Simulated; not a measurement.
Runs of the program on MnPt. Symmetry: P4/mmm, No. 123, tetragonal system. The conventional cell has a = 2.830 Å, b = 2.830 Å, c = 3.660 Å, α = 90.00°, β = 90.00°, γ = 90.00°. Pt (site symmetry 4/mmm) is surrounded by 8 Mn at 2.71 Å and 4 Pt at 2.83 Å. Mn (site symmetry 4/mmm) has 8 Pt at 2.71 Å and 4 Mn at 2.83 Å as nearest neighbours.

```tsv
task	level	spin	cell	k mesh	points for each segment of the path	atoms under strain	gap on the mesh (eV)	pressure (GPa)	moment (μB)
band structure	PBEsol	collinear, ferromagnetic start	as given	9 × 9 × 7	14	-	none	(b)	4.13
relaxation of cell and atoms	PBEsol	collinear, ferromagnetic start	relaxed	9 × 9 × 7	-	-	-	0.0	4.35
band structure	PBEsol	non-collinear, ferromagnetic start, SOC	as given	7 × 7 × 5	14	-	none	-5.2	4.07
band structure	RPBE	collinear, ferromagnetic start	as given	9 × 9 × 7	14	-	none	9.5	4.21
elastic constants	PBE	collinear, ferromagnetic start	as given	7 × 7 × 5	-	clamped	none	4.0	(c)
band structure	LDA	non-collinear, ferromagnetic start, SOC	as given	7 × 7 × 5	14	-	none	-12.1	(a)
elastic constants	PBEsol	collinear, ferromagnetic start	as given	7 × 7 × 5	-	relaxed	none	-4.4	4.11
```

Alike in all rows: potentials or basis built-in PAW; cutoff (eV) 420; smearing fermi-dirac 0.05 eV.

Question: Fill in the values left out.

Answer: (a) 3.97; (b) -4.1; (c) 4.12.

Caveats: the PAW data sets come from PBE, with cores solved anew for the run's functional, which leaves a small shift of forces and pressure (some runs); spin-orbit coupling is left out, which moves the levels of the heavy elements (some runs); the thresholds are loose for stress (some runs); the cell is more than 3 GPa from zero pressure, which shifts response properties (some runs); elastic constants of metals need much finer meshes, so these are rough (some runs); the plane-wave basis is chosen anew once the cell has moved, so the energies of steps on either side of that aren't comparable (some runs).

A k mesh can miss the band edges, and rows without SOC leave out spin-orbit coupling on Pt.

A gap of «none» marks a metal or a gap under the smearing width.

Wall-clock times with 2 atoms in the input: RPBE band structure, 4.2 s on 2 threads; PBE elastic-constant run, 7.2 s on 2 threads; PBEsol elastic-constant run, 7.5 s on 2 threads; PBEsol band structure, 12 s on one thread; PBEsol cell relaxation, 19 s on 2 threads; PBEsol band structure with spin-orbit coupling, 19 s on 2 threads; LDA band structure with spin-orbit coupling, 56 s on one thread. They ran on various AMD EPYC and Intel Xeon processors. Each time covers all that its run computed. The hosts were shared, so the times are rough. The program was a development build.
